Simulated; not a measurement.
## Ga2Pt under changes of volume

One of the cells (17.211 Å³/atom); the others are scaled copies at fixed shape and fractional positions:

```xyz
3
Lattice="0.0000 2.9555 2.9555 2.9555 0.0000 2.9555 2.9555 2.9555 0.0000" Properties=species:S:1:pos:R:3 pbc="T T T"
Pt    0.0000    0.0000    0.0000
Ga    4.4332    4.4332    4.4332
Ga    1.4777    1.4777    1.4777
```

* Program: an electronic-structure code
* Functional: PBEsol
* Potentials or basis: built-in PAW
* Cutoff: 420 eV (not typed: the program's choice for these potentials)
* k mesh: 8 × 8 × 8
* Occupations: fermi-dirac, width 0.05 eV
* Spin: no spin polarisation

| volume (Å³/atom) | energy over the lowest point (meV/atom) | pressure (GPa) |
| --- | --- | --- |
| 16.178 | 33.55 | 10.5 |
| 16.522 | 15.21 | 6.8 |
| 16.867 | ? | ? |
| 17.211 | 0.00 | 0.7 |
| 17.555 | 1.42 | -1.9 |
| 17.899 | 7.88 | -4.1 |
| 18.243 | 18.78 | -6.0 |

**Question.** What does the run at 16.867 Å³/atom give?

**Answer.** Energy over the lowest point 4.32 meV/atom; pressure 3.5 GPa.

Worked out: A Birch-Murnaghan fit of order 3 (a polynomial in V^(-2/3)) to the other rows has its minimum at 17.29 Å³/atom with B0 = V·E''(V) = 130 GPa and B' = 5.5. It gives 4.31 meV/atom at 16.867 Å³/atom, against the run's 4.32, and -dE/dV = 3.5 GPa, against 3.5.

Energies are extrapolated to zero smearing.

Caveats: the PAW data sets come from PBE, with cores solved anew for the run's functional, which leaves a small shift of forces and pressure.

Cost: 7 timed runs behind this (PBEsol single point; inputs of 3 atoms) needed 1.2 to 2.4 s of wall time each (median 1.4 s), on 2 threads of Arm Neoverse V2. Launch command: `dft run input.yaml --threads 2 --pin off --max-ram 5632MiB --backend cpu --events-out ev --progress --plain --runs-dir out`. The hosts were shared, and the program was a development build.
